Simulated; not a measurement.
Set up this calculation, as the native input.

```
Task                : single point
Functional          : PBE
Potentials or basis : all-electron LAPW, scalar-relativistic
Cutoff              : 163 eV (chosen from the basis error)
Basis error allowed : 0.001 eV/atom
k mesh              : 8 × 8 × 6
Occupations         : gaussian, width 0.011 eV
Spin                : no spin polarisation
```

The system is NaBi.

```
Bi Na
1.0
     3.40520    0.00000    0.00000
     0.00000    3.40520    0.00000
     0.00000    0.00000    4.86714
Bi Na
1 1
Direct
  0.00000 0.00000 0.00000
  0.50000 0.50000 0.50000
```

The cell is a database's computed one.

These files were run (other wordings do the same):

input.yaml

```yaml
crystal:
  lattice:
    - [3.40520362, 0.0, 0.0]
    - [0.0, 3.40520362, 0.0]
    - [0.0, 0.0, 4.86713862]
  atoms:
    - { symbol: Bi, position: [0.0, 0.0, 0.0] }
    - { symbol: Na, position: [0.5, 0.5, 0.5] }
kpoints:
  mp_grid: { grid: [8, 8, 6] }
scf:
  occupations: { method: gaussian, width: 0.011 }
hamiltonian:
  xc: pbe
  pseudopotentials: { kind: all_electron, lapw: { basis_error: 0.001 } }
output:
  forces: true
  stress: true
  eigenvalues: true
```

Potentials or basis: all-electron LAPW, scalar-relativistic.

Command:

```bash
$ dft run input.yaml --threads 1 --pin off --max-ram 3072MiB --backend cpu --events-out ev --progress --plain --runs-dir out
```

Results of the run:

```json
{
 "Pressure": "0.9 GPa",
 "Band gap on the k mesh": "none (metal or under the smearing width)"
}
```

Caveat: spin-orbit coupling is left out, which moves the levels of the heavy elements.

Run time: 14 s on 1 thread of Arm Neoverse V2, with other jobs on the host, peak memory 0.35 GiB.
